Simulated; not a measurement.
**Y$_{2}$Pd$_{2}$Pb, a database entry at a rescaled volume**

```
CELL_PARAMETERS angstrom
7.68638 0.00000 0.00000
0.00000 7.68638 0.00000
0.00000 0.00000 3.65894
ATOMIC_POSITIONS crystal
Y 0.17340 0.67340 0.50000
Y 0.32660 0.17340 0.50000
Y 0.82660 0.32660 0.50000
Y 0.67340 0.82660 0.50000
Pd 0.37490 0.87490 0.00000
Pd 0.12510 0.37490 0.00000
Pd 0.62510 0.12510 0.00000
Pd 0.87490 0.62510 0.00000
Pb 0.00000 0.00000 0.00000
Pb 0.50000 0.50000 0.00000
```

Level: r2SCAN, no spin polarisation; 500 eV; 5×5×9 Γ-centred mesh; gaussian occupations (width 0.0504 eV); the program, fixed geometry.

(1) Describe some of the short contacts.

(2) Where is the largest force?

(3) What happens at the Fermi level?

(4) What does the stress say?

(5) Give the Bader charges.

Origin: a database entry at a rescaled volume.

Results:

(1) Pd–Pd at 2.72 Å: least valence density 0.32 e/Å³ and ELF 0.21 there. Y–Pd at 2.85 Å: least valence density 0.24 e/Å³ and ELF 0.16 there. Pd–Pb at 3.04 Å: least valence density 0.23 e/Å³ and ELF 0.25 there. Both are smooth PAW fields, read partly inside the augmentation spheres.

(2) The largest is on Pd6 (and as large on other atoms): 0.07 eV/Å, components (0.05, -0.05, 0.00). It makes 180° with the line to a nearest neighbour, Pd8 at 2.72 Å, pointing away from it.

(3) It is a metal, with about 4.9 states/eV a cell as the mean within 0.25 eV of the Fermi level, mostly Y d (54 %) and Pb p (16 %).

(4) The pressure is 3.7 GPa (compression positive), so with the atoms held at these fractions the cell would first expand.

(5) Bader charges in e: Y +1.68, Pd -1.32, Pb -0.73. In the mean Y gives up most and Pd takes most.

Timing: the run behind this (10 atoms in its input) took 3.7 min on one thread (processor not recorded). The program was a development build.
